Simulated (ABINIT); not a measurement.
Runs of ABINIT 10.8.3 (patched build) on YSb. Symmetry: Fm-3m, No. 225, cubic system. Conventional cell: a = 6.190 Å, b = 6.190 Å, c = 6.190 Å, α = 90.00°, β = 90.00°, γ = 90.00°. Around Sb (site symmetry m-3m) lie 6 Y at 3.10 Å. Y (site symmetry m-3m) is surrounded by 6 Sb at 3.10 Å. 

```csv
task,level,potentials or basis,spin,k mesh,cutoff (eV),fine-grid cutoff,gap on the mesh (eV),pressure (GPa),V0 of scaled cells (Å³/atom),B0 (GPa)
equation of state,revPBE+D3(BJ),JTH PAW PBE v2.0,off,8 × 8 × 8,435,870.764 eV,-,-,28.36,66
band structure,HCTH407,JTH PAW PBE v2.0,off,8 × 8 × 8,435,870.764 eV,none,1.7,-,-
band structure,revPBE,JTH PAW PBE v2.0,off,8 × 8 × 8,435,870.764 eV,none,(b),-,-
single point,LDA,JTH PAW LDA v2.0,off,6 × 6 × 6,408,816.342 eV,none,-,-,-
band structure,SOGGA,JTH PAW PBE v2.0,"SOC, no magnetisation",8 × 8 × 8,435,870.764 eV,none,-3.0,-,-
single point,LDA,JTH PAW LDA v2.0,off,5 × 5 × 5,408,816.342 eV,none,-,-,-
equation of state,SOGGA,JTH PAW PBE v2.0,off,8 × 8 × 8,435,870.764 eV,-,-,28.32,66
band structure,LDA,JTH PAW LDA v2.0,off,8 × 8 × 8,408,816.342 eV,none,-,-,-
band structure,LDA,PseudoDojo NC SR LDA v0.4.1 standard,off,8 × 8 × 8,1143,-,none,(a),-,-
band structure,revPBE,JTH PAW PBE v2.0,"SOC, no magnetisation",8 × 8 × 8,435,870.764 eV,none,1.5,-,-
band structure,AM05,JTH PAW PBE v2.0,"SOC, no magnetisation",8 × 8 × 8,435,870.764 eV,none,-2.2,-,-
band structure,rPW86PBE,JTH PAW PBE v2.0,"SOC, no magnetisation",8 × 8 × 8,435,870.764 eV,none,3.1,-,-
```

Alike in all rows: cell as given; smearing fermi-dirac 0.05 eV.

Problem. Estimate the missing entries.

Solution. (a) -3.9; (b) 1.6.

Caveats: the PAW data sets were made with another functional, which shifts forces and pressure a little (some runs); spin-orbit coupling is left out, which moves the levels of the heavy elements (some runs); pressures at fixed basis lie under the slope of the energies (some runs).

A k mesh can miss the band edges, and rows without SOC leave out spin-orbit coupling on Sb, Y.

A gap of «none» marks a metal or a gap under the smearing width.

Runs at the PBE level aren't shown here.

Time and hardware: 12 timed runs behind this (inputs of 2 atoms) took 7.9 s to 8.1 min of wall time each (median 2.4 min), on one thread of Arm Neoverse V1. Of these: LDA single point (2 runs), 7.9 to 10 s each; HCTH407 band structure, 84 s; SOGGA equation of state, 2.7 min; LDA band structure (2 runs), 83 s to 8.1 min each; revPBE band structure with spin-orbit coupling, 5.2 min; rPW86PBE band structure with spin-orbit coupling, 5.9 min. Launch command: `abinit run.abi > log 2>&1`. The times give a sense of scale, and aren't a controlled comparison. The hosts were shared, so the times are rough.
